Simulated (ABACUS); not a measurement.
HgS under changes of volume

One of the cells (25.047 Å³/atom); the others are scaled copies at fixed shape and fractional positions:

```
CELL_PARAMETERS angstrom
0.00000 2.92585 2.92585
2.92585 0.00000 2.92585
2.92585 2.92585 0.00000
ATOMIC_POSITIONS crystal
Hg 0.00000 0.00000 0.00000
S 0.75000 0.75000 0.75000
```

Measurements of this composition are mostly on another form, of space group No. 152.

- Program: ABACUS 3.10.1
- Functional: PBE
- Potentials or basis: PseudoDojo NC SR 0.4.1 PBE standard
- Cutoff: 898 eV
- Density cutoff: 3592 eV
- Basis: plane waves
- k mesh: 8 × 8 × 8
- Occupations: fermi-dirac, width 0.05 eV
- Spin: no spin polarisation

```csv
volume (Å³/atom),energy over the lowest point (meV/atom),pressure (GPa)
23.544,82.45,9.1
24.045,56.77,7.3
24.546,36.57,5.6
25.047,?,?
25.548,10.40,2.8
26.049,3.44,1.6
26.550,0.00,0.6
```

Question: What does the run at 25.047 Å³/atom give?

Answer: Energy over the lowest point 21.29 meV/atom; pressure 4.1 GPa.

Worked out: A Birch-Murnaghan fit of order 3 (a polynomial in V^(-2/3)) to the other rows has its minimum at 26.85 Å³/atom, just outside them, with B0 = V·E''(V) = 51 GPa and B' = 4.9. It gives 21.29 meV/atom at 25.047 Å³/atom, against the run's 21.29, and -dE/dV = 4.2 GPa, against 4.1.

Energies are extrapolated to zero smearing.

Time and hardware: 7 timed runs behind this (PBE equation of state; inputs of 2 atoms) needed 4.8 to 6 s of wall time each (median 5.8 s), on 4 MPI ranks of Intel Xeon 6975P-C (Granite Rapids). Launch command: `OMP_NUM_THREADS=1 mpirun -np 4 abacus > log`. The hosts were shared with other jobs.
